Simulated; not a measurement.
Input and command of a calculation (plane waves; scalar-relativistic PAW potentials unless the input names others):

```yaml
crystal:
  lattice:
    - [4.2906738628, -3.78660752, -0.0091770362]
    - [4.2906738628, 3.78660752, -0.0091770362]
    - [-0.0317518223, 0.0, 5.0295488591]
  atoms:
    - { symbol: P, position: [0.8512742797, 0.8512742797, 0.2375644293] }
    - { symbol: P, position: [0.1487257203, 0.1487257203, 0.7624355707] }
    - { symbol: P, position: [0.7191783959, 0.7191783959, 0.5855434286] }
    - { symbol: P, position: [0.2808216041, 0.2808216041, 0.4144565714] }
    - { symbol: P, position: [0.5015958456, 0.7783891987, 0.2493767515] }
    - { symbol: P, position: [0.2216108013, 0.4984041544, 0.7506232485] }
    - { symbol: P, position: [0.4984041544, 0.2216108013, 0.7506232485] }
    - { symbol: P, position: [0.7783891987, 0.5015958456, 0.2493767515] }
basis:
  ecutwfc: 420
kpoints:
  mp_grid: { grid: [6, 6, 6] }
hamiltonian:
  xc: pbesol
  pseudopotentials: { kind: nc }
scf:
  occupations: { method: gaussian, width: 0.05 }
  max_iter: 100
output:
  forces: true
  eigenvalues: true
  stress: true
magnetization:
  spin_polarized: true
  spin_orbit: true
```

```bash
dft run input.yaml --threads 2 --pin off --max-ram 5120MiB --backend cpu --events-out ev --progress --plain --runs-dir out
```

**Question.** Will this input run?

**Answer.** The program refuses it, because of spin-orbit coupling on scalar files and without noncollinear: true (magnetization: not typed → {"spin_polarized": true, "spin_orbit": true}; hamiltonian.pseudopotentials: not typed → {"kind": "nc"}). Without those keys it is accepted.

Abridged log:
```
Error: 2 input errors — fix all and re-run
  1. inconsistent input (magnetization.spin_orbit, magnetization.noncollinear): true requires noncollinear: true — spin–orbit coupling acts on 2-spinor wavefunctions; set both flags
  2. inconsistent input (magnetization.spin_orbit, hamiltonian.pseudopotentials.kind): true requires a fully-relativistic hamiltonian.pseudopotentials.kind (nc_fr or paw_fr), or kind: all_electron without datasets and paw, which then solves Dirac's equation on LAPW. paw_fr resolves this project's PAW files (source: dft) by j as it reads them
```